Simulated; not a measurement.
## A strain series on ZrSeS (P3m1): uniaxial along y, other directions held

ZrSeS (P3m1) from a database of computed structures, relaxed with r2SCAN+rVV10 in a PAW code, then strained (uniaxial along y, other directions held; changes of length per length, axes as in the cell below) with the atoms relaxed again within the symmetry that is left. Space group P3m1 (No. 156), trigonal; a = 3.731 Å, c = 6.027 Å in the conventional setting, 24.22 Å³ an atom. Zr has 3 S at 2.56 Å and 3 Se at 2.69 Å; Se has 3 Zr at 2.69 Å; S has 3 Zr at 2.56 Å. (Simulation; spin polarisation is off.)

```xyz
3
Lattice="3.7308 0.0000 0.0000 -1.8654 3.2309 0.0000 0.0000 0.0000 6.0270" Properties=species:S:1:pos:R:3 pbc="T T T"
Zr    1.8654    1.0770    0.0770
Se    0.0000    2.1540    4.4847
S     0.0000    0.0000    1.4653
```

Gaps are the least over each mesh (PBE 12×12×4, r2SCAN 12×12×4 when unstrained) and the special points, which keep their unstrained names.

```
strain (%)  gap, PBE (eV)  gap, r2SCAN (eV)  edges, r2SCAN
     -4.06          0.161             0.451          Γ → L
     -3.72          0.201             0.493          Γ → L
       0.0          0.613             0.925          Γ → L
     +5.25          0.705             1.014          Γ → L
```

Between zero and the nearest strains the slope of the r2SCAN gap against strain is +0.116 eV per percent for negative and +0.017 for positive strain.

Spin-orbit coupling is left out.

Wall-clock times with 3 atoms in the input: PBE single point (4 runs), 1.4 to 14 s each; r2SCAN single point (4 runs), 2.8 to 29 s each. They ran on 4 threads of AMD EPYC 9R45 (Zen 5) or Arm Neoverse N1. Launch command of the longest: `dft run input.yaml --threads 4 --pin off --max-ram 3686MiB --backend cpu --events-out ev --progress --plain --runs-dir out`. This isn't a like-for-like benchmark. The hosts were shared, so the times are rough. The program was a development build.
